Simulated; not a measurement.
# TiSe (P6_3/mmc): further runs

Aim: see how the results for TiSe move with the level of theory and the settings. Levels: PBEsol, PBE. Tasks: phonons, elastic constants.

All numbers are computed with an electronic-structure code; they aren't measurements. Logs are shortened: lines on timing, memory, paths and dates and some standing lists are left out, and cuts for length are marked.

### 1 The structure

It takes space group P6_3/mmc (No. 194, hexagonal). Conventional cell: a = 3.559 Å, b = 3.559 Å, c = 6.220 Å, α = 90.00°, β = 90.00°, γ = 120.00°. Around Se (site symmetry -6m2) lie 6 Ti at 2.58 Å. Ti (site symmetry -3m) is surrounded by 6 Se at 2.58 Å.

### 2 Phonons, PBEsol

input.yaml

```yaml
crystal:
  lattice:
    - [3.559, 0.0, 0.0]
    - [-1.7795, 3.0821844121, 0.0]
    - [0.0, 0.0, 6.22]
  atoms:
    - { symbol: Se, position: [0.6666666667, 0.3333333333, 0.75] }
    - { symbol: Se, position: [0.3333333333, 0.6666666667, 0.25] }
    - { symbol: Ti, position: [0.0, 0.0, 0.5] }
    - { symbol: Ti, position: [0.0, 0.0, 0.0] }
hamiltonian:
  xc: pbesol
  pseudopotentials: { kind: paw }
kpoints:
  mp_grid: { grid: [7, 7, 4] }
scf:
  occupations: { method: fermi_dirac, width: 0.05 }
phonons:
  method: dfpt
```

Potentials or basis: built-in PAW.

Launch:

```sh
> dft run input.yaml --threads 2 --pin off --max-ram 5632MiB --backend cpu --events-out ev --progress --plain --runs-dir out
```

Log:

```text
Warning: RAYON_NUM_THREADS=2 ignored (pool sized by the plan → 2); use --threads N
Engine: dft, x86_64-unknown-linux-gnu
Pseudopotentials: kind: paw
Pseudopotential: Se, paw, valence charge 16, recommended cutoff 420 eV (normal), Se.paw
Pseudopotential: Ti, paw, valence charge 12, recommended cutoff 420 eV (normal), Ti.paw
Functional definition: PBEsol
  exchange = pbesol_x
  correlation = pbesol_c
Crystal: 4 atoms, lattice volume = 68.230 Å³
Basis set: ecut = 420 eV, 1299 PW (Γ), exchange–correlation on 48×48×96 points (8 copies of the dense FFT grid, shifted against one another)
Bands: 34, of which v1, the nominal top of the filled ones, is band 28 counted from 1 (27 counted from 0)
Symmetry: 24 space group operations
k-points: 60 of 196 (irreducible under 2 space group operations, time reversal used)
Non-local potential: Se, projectors of the file, l = 0: 2, l = 1: 2, l = 2: 3, l = 3: 1
Non-local potential: Ti, projectors of the file, l = 0: 3, l = 1: 2, l = 2: 3, l = 3: 1
PAW form: soft (Blöchl's): semilocal exchange-correlation on the pseudo side does not see the compensation charge
PAW frozen core: Se, regenerated for the run's functional, and the local potential with it (the file was generated under x = pbe(κ = 0.804, μ = 0.2195149727645171), c = pbe(β = 0.06672455060314922))
PAW frozen core: Ti, regenerated for the run's functional, and the local potential with it (the file was generated under x = pbe(κ = 0.804, μ = 0.2195149727645171), c = pbe(β = 0.06672455060314922))
PAW one-centre angular grid: Se, 590 points (default); XC on 64 Gauss nodes
PAW one-centre angular grid: Ti, 590 points (default); XC on 64 Gauss nodes
Initial density: superposition of atomic densities (neutral atoms: chi_scale 0, normalization atom), corrected by the library's trained network
Initial wavefunctions: pseudopotential atomic-orbital guess
Functional: x = pbesol(κ = 0.804, μ = 0.12345679012345678), c = pbesol(β = 0.046)
SCF iter   1: F=—  HF=-15800.797709 eV  |F-HF|=—  |Δ(HF+E_count)|=         —  Δρ=6.18e-3  dr2=2.34e-2  ethr=1.77e-3  ⟨swp⟩=5.7  Hψ=7664  notcnv=0
preconditioner: auto → Kerker (q_TF=auto, 2.640 Å⁻¹)  [metal: Δε(μ)=0.014 eV  Ē_g=7.324 eV  σ=0.050 eV  W_gap=0.07  n_scr=22 (ndim 8)  ℏωp=20.1 eV  f_vac=0.000  D(μ)=3.22/eV (n_scr^D=34)]
SCF iter   2: F=—  HF=-15800.791251 eV  |F-HF|=—  |Δ(HF+E_count)|=   6.46e-3  Δρ=2.59e-3  dr2=4.28e-3  ethr=4.17e-5  ⟨swp⟩=2.5  Hψ=3776  notcnv=0
SCF iter   3: F=—  HF=-15800.790328 eV  |F-HF|=—  |Δ(HF+E_count)|=   9.23e-4  Δρ=8.24e-4  dr2=5.37e-4  ethr=7.65e-6  ⟨swp⟩=2.2  Hψ=2788  notcnv=0
SCF iter   4: F=—  HF=-15800.790227 eV  |F-HF|=—  |Δ(HF+E_count)|=   1.01e-4  Δρ=1.82e-4  dr2=2.65e-5  ethr=9.59e-7  ⟨swp⟩=2.0  Hψ=2646  notcnv=0
SCF iter   5: F=—  HF=-15800.790227 eV  |F-HF|=—  |Δ(HF+E_count)|=   2.57e-7  Δρ=6.72e-5  dr2=4.65e-6  ethr=4.73e-8  ⟨swp⟩=2.0  Hψ=3609  notcnv=0
SCF iter   6: F=—  HF=-15800.790223 eV  |F-HF|=—  |Δ(HF+E_count)|=   3.33e-6  Δρ=3.42e-5  dr2=9.76e-7  ethr=8.30e-9  ⟨swp⟩=2.0  Hψ=3607  notcnv=0
SCF iter   7: F=—  HF=-15800.790224 eV  |F-HF|=—  |Δ(HF+E_count)|=   1.18e-7  Δρ=8.28e-6  dr2=6.44e-8  ethr=1.74e-9  ⟨swp⟩=2.0  Hψ=2379  notcnv=0
SCF iter   8: F=—  HF=-15800.790224 eV  |F-HF|=—  |Δ(HF+E_count)|=   2.65e-9  Δρ=2.31e-6  dr2=3.11e-9  ethr=1.15e-10  ⟨swp⟩=2.0  Hψ=3613  notcnv=0
SCF iter   9: F=—  HF=-15800.790224 eV  |F-HF|=—  |Δ(HF+E_count)|=  4.78e-10  Δρ=4.80e-7  dr2=2.34e-10  ethr=5.56e-12  ⟨swp⟩=2.0  Hψ=3609  notcnv=0
SCF iter  10: F=-15800.790224 eV  HF=-15800.790224 eV  |F-HF|=7.28e-12  |Δ(HF+E_count)|=  9.09e-12  Δρ=1.08e-7  dr2=8.40e-12  ethr=1.00e-12  ⟨swp⟩=4.0  Hψ=9293  notcnv=0
SCF 1 converged in 10 iterations: F = -15800.790224 eV  dr2 = 8.40e-12
DFPT response loops at Γ: preconditioner auto → Kerker (q_TF=auto, 2.640 Å⁻¹) (partly filled bands, converged f_vac=0.000); β = 1.00, the filter's whole step (`scf.mixing.beta` (0.50) is not read by the response loops under this deck's `scf.mixing.preconditioner`; to damp them name `kerker` or `kerker_dos`, under which they read `scf.mixing.beta`, and type it under 1.00, their step now; both keys bind the ground state too); Broyden in place of MSR1
SCF converged after 10 iterations
Free energy (F): -15800.790224 eV
Harris-Foulkes:  -15800.790224 eV  (|F-HF|=7.28e-12)
Internal energy: -15800.763106 eV  (E = F + TS)
E sigma→0 (E₀):  -15800.776665 eV
Entropy (-TS):   -0.027117 eV (-6.779 meV/atom)
Fermi energy:    14.585013 eV
--- Per-component energies (eV) ---
  E_band       = -913.385294
  E_kinetic    = 790.558827
  E_local      = -5728.368628  (includes V_loc(G=0)·N_el)
  E_nonlocal   = -1163.291747
  E_hartree    = 2770.584518
  E_xc         = -404.246645
  E_vxc        = -444.965177  (∫ρ·V_xc dr)
  E_paw        = -5782.983855  (= ΣΔE_a)
  E_vpaw       = 91.513314  (= ΣTr[D̂ρ^β])
  E_aug_tail   = -0.001018  (compensation charges beyond the density's cutoff)
  E_ewald      = -6285.310229
  E_core_change = 2.295669  (= ΣΔE_core)
  E_smearing   = -0.027117  (= −TS)
  E_closure    = 0.000000  (closes the sum)
  Σ components = -15800.790224   (vs F -15800.790224, Δ=0.00e0)
--- Band table (eV; the first three rows and the last of 60) ---
  k-point 0: bands = ["-42.5470", "-42.5260", "-34.3396", "-34.3396", "-34.3392", "-34.3392", "-34.3315", "-34.3310", "-34.3266", "-34.3266", "-34.3264", "-34.3264", "-19.0464", "-18.9541", "-18.9541", "-18.9293", "-18.9293", "-18.8079", "-1.2705", "0.1381", "6.9443", "10.3743", "10.3743", "12.2717", "12.6842", "12.9250", "12.9250", "14.1319", "14.1319", "14.1605", "14.1605", "15.7696", "15.7696", "16.9429"]
  k-point 1: bands = ["-42.5439", "-42.5291", "-34.3396", "-34.3396", "-34.3393", "-34.3393", "-34.3314", "-34.3311", "-34.3266", "-34.3266", "-34.3264", "-34.3264", "-19.0121", "-18.9505", "-18.9505", "-18.9330", "-18.9330", "-18.8434", "-1.1030", "-0.1224", "7.5219", "10.5819", "10.5819", "10.8070", "12.1243", "12.1243", "13.6233", "14.2875", "14.2875", "14.8650", "14.8650", "15.8113", "15.8113", "15.9758"]
  k-point 2: bands = ["-42.5365", "-42.5365", "-34.3394", "-34.3394", "-34.3394", "-34.3394", "-34.3313", "-34.3313", "-34.3265", "-34.3265", "-34.3265", "-34.3265", "-18.9418", "-18.9418", "-18.9418", "-18.9418", "-18.9284", "-18.9284", "-0.6561", "-0.6561", "8.9757", "8.9757", "11.1881", "11.1881", "11.1881", "11.1881", "14.6865", "14.6865", "14.6865", "14.6865", "14.7053", "14.7053", "16.9383", "16.9383"]
  k-point 59: bands = ["-42.5374", "-42.5231", "-34.3401", "-34.3398", "-34.3393", "-34.3390", "-34.3306", "-34.3305", "-34.3262", "-34.3258", "-34.3251", "-34.3250", "-19.0301", "-19.0032", "-18.9869", "-18.9783", "-18.9572", "-18.8291", "0.0183", "0.2992", "8.0199", "8.3174", "9.4767", "10.0795", "10.1470", "10.4012", "13.6000", "14.2958", "14.8604", "15.5150", "15.8616", "16.0028", "16.3621", "16.8022"]
--- Phonons (Γ-DFPT): 4 representative perturbations + reference, on 60 of 196 k-points (Σ response iterations 13) ---
  k mesh reduced under 2 symmetry operations, with k and −k counted as one. Each operation leaves every solved perturbation unchanged. A smaller set is not used because it would not reduce the number of displacements times k-points to solve
  ASR residual: 2.208e-4 → 0.000e0 eV/Å²; symmetrization residual: 1.270e-5 eV/Å²
  ASR residual per site (eV/Å²): 2.43e-5 2.43e-5 2.21e-4 2.21e-4
  Γ frequencies (cm⁻¹): 0.00 0.00 0.00 179.54 179.54 221.41 226.56 230.65 230.65 233.23 233.23 269.59
  non-analytic LO–TO correction: not included (Born effective charges unavailable; polar crystals: no LO–TO splitting at Γ)
```

second_order_force_constants.tsv:

```text
# format = dft-second-order-force-constants/2
# a1_ang = 3.5590000000180035e0 0e0 0e0
# a2_ang = -1.7795000000090018e0 3.0821844120844086e0 0e0
[... 53 lines left out ...]
1	1	0	0	0	1	7.595761684595577e0	-2.3121359468497363e-25	3.032995579361164e-24	-2.3121359468497354e-25	7.595761684595574e0	-1.9852334701272664e-23	3.032995579361117e-24	-1.9852334701272664e-23	9.931228602539655e0
[... 8 lines left out ...]
3	2	0	0	0	2	-1.8724876125486625e0	-8.833598678256121e-32	-8.495834208096718e-24	-4.3140830754274083e-32	-1.8724876125486625e0	3.7809047165444636e-23	8.495834208096718e-24	-3.7809047165444636e-23	-3.5837036092950143e0
3	3	0	0	0	3	7.702915435135907e0	-5.6258111780822655e-25	5.009612584774274e-22	-5.625811178082265e-25	7.702915435135905e0	-7.306762077551743e-23	5.009612584774274e-22	-7.306762077551744e-23	9.209234798659857e0
```

Run time: 63 s. Hardware: 2 threads of Intel Xeon at 2.50GHz (Skylake/Cascade Lake), shared host; peak memory 0.82 GiB.

What came out:

| Item | Value |
| --- | --- |
| Free energy | -15800.7902 eV |
| Band gap on the k mesh | none (metal or under the smearing width) |
| Highest phonon frequency at Γ | 270 cm⁻¹ |

Levels at points of the mesh, in eV from the Fermi level:
```csv
k point,band 26,band 27,band 28,band 29,band 30,band 31
"(0.00, 0.00, 0.00)",-1.66,-1.66,-0.45,-0.45,-0.42,-0.42
"(0.00, 0.00, -0.50)",-3.40,0.10,0.10,0.10,0.10,0.12
```

Phonon frequencies in cm⁻¹ (negative: imaginary):
```
              q point                                frequencies
(0.000, 0.000, 0.000)  0 0 0 180 180 221 227 231 231 233 233 270
```

Caveat: the PAW data sets come from PBE, with cores solved anew for the run's functional, which leaves a small shift of forces and pressure.

### 3 Elastic constants, PBE

Changes to input.yaml since step 2:

```diff
@@ -11,3 +11,3 @@
 hamiltonian:
-  xc: pbesol
+  xc: pbe
   pseudopotentials: { kind: paw }
@@ -17,3 +17,7 @@
   occupations: { method: fermi_dirac, width: 0.05 }
-phonons:
-  method: dfpt
+output:
+  forces: true
+  stress: true
+elastic:
+  mode: relaxed_ion
+  stencil: two_point
```

Potentials or basis: built-in PAW.

Launch:

```sh
> dft run input.yaml --threads 2 --pin off --max-ram 5632MiB --backend cpu --events-out ev --progress --plain --runs-dir out
```

Run time: 1.7 min. Hardware: 2 threads of Intel Xeon at 2.50GHz (Skylake/Cascade Lake), shared host; peak memory 0.48 GiB.

Results (log left out):

- Free energy: -15941.6485 eV
- Pressure: 4.5 GPa
- Band gap on the k mesh: none (metal or under the smearing width)
- Voigt bulk modulus: 129 GPa

Stress tensor (GPa, compression positive):
```
 1.37  0.00  0.00
 0.00  1.37  0.00
 0.00  0.00 10.80
```

Levels at points of the mesh, in eV from the Fermi level:
```tsv
k point	band 25	band 26	band 27	band 28	band 29	band 30	band 31	band 32
(0.00, 0.00, 0.00)	-1.89	-1.69	-1.69	-0.45	-0.45	-0.42	-0.42	1.17
(0.00, 0.00, -0.50)	-3.41	-3.41	0.10	0.10	0.10	0.10	0.12	0.12
```

Elastic tensor in Voigt notation (GPa, in the Cartesian axes of the cell as first typed):
```
146  66 128   0   0   0
 66 146 128   0   0   0
137 137 209   0   0   0
  0   0   0 134   0   0
  0   0   0   0 134   0
  0   0   0   0   0  40
```

Caveat: the cell is more than 3 GPa from zero pressure, which shifts response properties; elastic constants of metals need much finer meshes, so these are rough.
